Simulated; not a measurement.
HgTe:

```xyz
2
Lattice="0.0000 3.1800 3.1800 3.1800 0.0000 3.1800 3.1800 3.1800 0.0000" Properties=species:S:1:pos:R:3 pbc="T T T"
Hg    0.0000    0.0000    0.0000
Te    3.1800    3.1800    3.1800
```

Measurements of this composition are mostly on another form, of space group No. 216.

* Program: an electronic-structure code
* Task: relaxation of cell and atoms
* Functional: revPBE
* Dispersion: D4
* Potentials or basis: built-in PAW
* Cutoff: 420 eV (not typed: the program's choice for these potentials)
* k mesh: 7 × 7 × 7
* Occupations: fermi-dirac, width 0.05 eV
* Spin: no spin polarisation

At the start: volume 32.16 Å³/atom.

Where does the relaxation end?

It ends after 5 steps and the volume is 27.28 Å³/atom (-15.2 %); space group Fm-3m (No. 225, to 0.05 Å).

Step by step:
```
step  energy change (eV)  largest force (eV/Å)  volume (Å³)
   1              0.0000                0.0000        64.31
   2             -0.2169                0.0000        55.33
   3             -0.2186                0.0000        54.23
   4             -0.2189                0.0000        54.57
   5             -0.2170                0.0000        54.57
```

Final structure:
```
Hg Te
1.0
     0.00000    3.01049    3.01049
     3.01049    0.00000    3.01049
     3.01049    3.01049    0.00000
Hg Te
1 1
Direct
  0.00000 0.00000 0.00000
  0.50000 0.50000 0.50000
```

Caveat: the volume moved by over 15 %; the plane-wave basis is chosen anew once the cell has moved, so the energies of steps on either side of that aren't comparable; the volume moved by -15 % from the deposited cell, more than functionals usually miss; pairwise dispersion overbinds metals, which lowers pressure and volume; the PAW data sets come from PBE, with cores solved anew for the run's functional, which leaves a small shift of forces and pressure.

Run time: the revPBE+D4 cell relaxation behind this (2 atoms in its input) needed 4.3 s of wall time on 2 threads of Arm Neoverse V2, with a peak memory of 0.34 GiB. Launch command: `dft run input.yaml --threads 2 --pin off --max-ram 5632MiB --backend cpu --events-out ev --progress --plain --runs-dir out`. The host was shared with other jobs. The program was a development build.
